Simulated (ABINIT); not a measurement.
# InTe (Pm-3m) in ABINIT: a series of runs, part 2 of 2

ABINIT 10.8.3 (patched build).

## 4. Single point, PBE

The input, run.abi:

```
pp_dirpath "./"
pseudos "Te.GGA_PBE-JTH.xml, In.GGA_PBE-JTH.xml"

acell 3.882356 3.882356 3.882356 Angstrom
rprim
     1.0000000000     0.0000000000     0.0000000000
     0.0000000000     1.0000000000     0.0000000000
     0.0000000000     0.0000000000     1.0000000000
ntypat 2
znucl 52 49
natom 2
typat 1 2
xred
     0.5000000000     0.5000000000     0.5000000000
     0.0000000000     0.0000000000     0.0000000000

ecut 435.382180 eV
pawecutdg 32.0
pawxcdev 0

kptopt 1
ngkpt 5 5 5
nshiftk 1
shiftk 0.0 0.0 0.0

ixc 11

nband 14
occopt 3
tsmear 0.05 eV

nstep 100
tolvrs 1.0e-9

iomode 3
prtwf 0
prtden 0
prteig 0
prtebands 0
enunit 1
```

Potentials or basis: JTH PAW PBE v2.0.

On the command line:

```sh
abinit run.abi > log 2>&1
```

run.abo:

```text
.Version 10.8.3 of ABINIT
 Symmetries : space group Pm -3 m (#221); Bravais cP (primitive cubic)
================================================================================
 Values of the parameters that define the memory need of the present run
     intxc =       0    ionmov =       0      iscf =      17    lmnmax =      18
     lnmax =       6     mgfft =      30  mpssoang =       3    mqgrid =    3001
     natom =       2  nloc_mem =       2    nspden =       1   nspinor =       1
    nsppol =       1      nsym =      48    n1xccc =       1    ntypat =       2
    occopt =       3   xclevel =       2
       mpw =        1217          nfft =       27000          nkpt =          10
 PAW method is used; the additional fine FFT grid is defined by:
   mgfftf=        40    nfftf =     64000
================================================================================
================================================================================

--------------------------------------------------------------------------------
------------- Echo of variables that govern the present computation ------------
--------------------------------------------------------------------------------
 -outvars: echo values of preprocessed input variables --------
            acell      7.3365895633E+00  7.3365895633E+00  7.3365895633E+00 Bohr
              amu      1.27600000E+02  1.14820000E+02
             ecut      1.60000000E+01 Hartree
           enunit           1
              ixc          11
         kptrlatt        5    0    0      0    5    0      0    0    5
          kptrlen      3.66829478E+01
            natom           2
            nband          14
            ngfft          30      30      30
          ngfftdg          40      40      40
             nkpt          10
            nstep         100
             nsym          48
           ntypat           2
           occopt           3
        pawecutdg      3.20000000E+01 Hartree
         pawxcdev           0
           prtden           0
        prtebands           0
           prteig           0
            prtwf           0
          spgroup         221
           tolvrs      1.00000000E-09
           tsmear      1.83746611E-03 Hartree
            typat      1  2
           useylm           1
           xangst      1.9411780000E+00  1.9411780000E+00  1.9411780000E+00
[... 149 lines left out ...]
 frms,max,avg= 0.0000000E+00 0.0000000E+00   0.000E+00  0.000E+00  0.000E+00 h/b

 cartesian forces (eV/Angstrom) at end:
    1     -0.00000000000000    -0.00000000000000    -0.00000000000000
    2     -0.00000000000000    -0.00000000000000    -0.00000000000000
 frms,max,avg= 0.0000000E+00 0.0000000E+00   0.000E+00  0.000E+00  0.000E+00 e/A
 length scales=  7.336589563275  7.336589563275  7.336589563275 bohr
              =  3.882356000000  3.882356000000  3.882356000000 angstroms
 Fermi (or HOMO) energy (eV) =  -1.61379   Average Vxc (eV)=  -9.83483
 Eigenvalues (   eV  ) for nkpt=  10  k points:
 kpt#   1, nband= 14, wtk=  0.00800, kpt=  0.0000  0.0000  0.0000 (reduced coord)
 -15.93046  -15.93046  -15.83942  -15.83942  -15.83942  -13.64017   -4.82502   -2.87023
  -2.87023   -2.87023    2.64023    2.64023    5.62685    5.62685
 prteigrs : prtvol=0 or 1, do not print more k-points.

--- !EnergyTerms
iteration_state     : {dtset: 1, }
comment             : Components of total free energy in Hartree
kinetic             :  1.64179073640758E+01
hartree             :  2.28007542231157E+01
xc                  : -1.16129530005499E+01
Ewald energy        : -4.81659760657536E+01
psp_core            :  6.53443729301174E+00
local_psp           : -6.21338846446407E+01
PAW spherical_terms :  9.80121438880368E+00
internal            : -6.63585004419373E+01
'-kT*entropy'       : -9.91513609878056E-04
total_energy        : -6.63594919555472E+01
total_energy_eV     : -1.80573376668946E+03
...

--- !EnergyTermsDC
iteration_state     : {dtset: 1, }
comment             : '"Double-counting" decomposition of free energy'
band_energy         : -7.87597902392684E+00
Ewald energy        : -4.81659760657536E+01
psp_core            :  6.53443729301174E+00
xc_dc               : -2.67026732191653E+01
PAW spherical_terms :  9.85169073115247E+00
internal            : -6.63585002846816E+01
'-kT*entropy'       : -9.91513609878056E-04
total_energy_dc     : -6.63594917982915E+01
total_energy_dc_eV  : -1.80573376241032E+03
...

--- !EnergyTermsWithPAWCore
iteration_state     : {dtset: 1, }
comment             : 'Components of total free energy, including PAW core contributions'
Total energy        : -1.26763184107999E+04
Total energy DC     : -1.26763184106426E+04
Total energy (eV)   : -3.44940196453315E+05
Total energy DC (eV): -3.44940196449036E+05
...

 Cartesian components of stress tensor (hartree/bohr^3)
  sigma(1 1)= -1.72682279E-05  sigma(3 2)=  0.00000000E+00
  sigma(2 2)= -1.72682279E-05  sigma(3 1)=  0.00000000E+00
  sigma(3 3)= -1.72682279E-05  sigma(2 1)=  0.00000000E+00

-Cartesian components of stress tensor (GPa)         [Pressure=  5.0805E-01 GPa]
- sigma(1 1)= -5.08048806E-01  sigma(3 2)=  0.00000000E+00
- sigma(2 2)= -5.08048806E-01  sigma(3 1)=  0.00000000E+00
- sigma(3 3)= -5.08048806E-01  sigma(2 1)=  0.00000000E+00

== END DATASET(S) ==============================================================
================================================================================

 -outvars: echo values of variables after computation  --------
            acell      7.3365895633E+00  7.3365895633E+00  7.3365895633E+00 Bohr
           etotal     -6.6359491798E+01
            fcart     -0.0000000000E+00 -0.0000000000E+00 -0.0000000000E+00
                      -0.0000000000E+00 -0.0000000000E+00 -0.0000000000E+00
           strten     -1.7268227913E-05 -1.7268227913E-05 -1.7268227913E-05
                       0.0000000000E+00  0.0000000000E+00  0.0000000000E+00
           xangst      1.9411780000E+00  1.9411780000E+00  1.9411780000E+00
                       0.0000000000E+00  0.0000000000E+00  0.0000000000E+00
             xred      5.0000000000E-01  5.0000000000E-01  5.0000000000E-01
                       0.0000000000E+00  0.0000000000E+00  0.0000000000E+00
 Calculation completed.
```

What came out:

- Free energy: -1805.7338 eV
- Band gap on the k mesh: none (metal or under the smearing width)
- Valence electrons inside the program's atomic spheres: Te 3.08; In 11.05

Caveat: the cutoff is too short for stress, so the log's stress isn't used. The run has no spin-orbit coupling, so splittings on Te are missing.

## 5. Summary

| task | level | potentials or basis | cell | cutoff (eV) | cell freedom (optcell) | optimiser (ionmov) | cutoff smearing ecutsm (Ha) | force stop (Ha/bohr) | fine-grid cutoff | gap on the mesh (eV) | pressure (GPa) |
| --- | --- | --- | --- | --- | --- | --- | --- | --- | --- | --- | --- |
| relaxation of cell and atoms | LDA | JTH PAW LDA v2.0 sp | relaxed | 408 | 2 | 2 | 0.5 | 2e-05 | 816.342 eV | none | 0.0 |
| single point | LDA | JTH PAW LDA v2.0 sp | cell relaxed | 408 | - | - | - | - | 816.342 eV | none | 0.0 |
| single point | PBE | JTH PAW PBE v2.0 | as given | 435 | - | - | - | - | 870.764 eV | none | - |

Alike in all rows: no spin polarisation; k mesh 5 × 5 × 5; smearing fermi-dirac 0.05 eV.

Caveats: this set keeps more shells in the core, which shifts pressures and gaps (some runs).

Absolute energies hang on the potentials; compare differences alone.
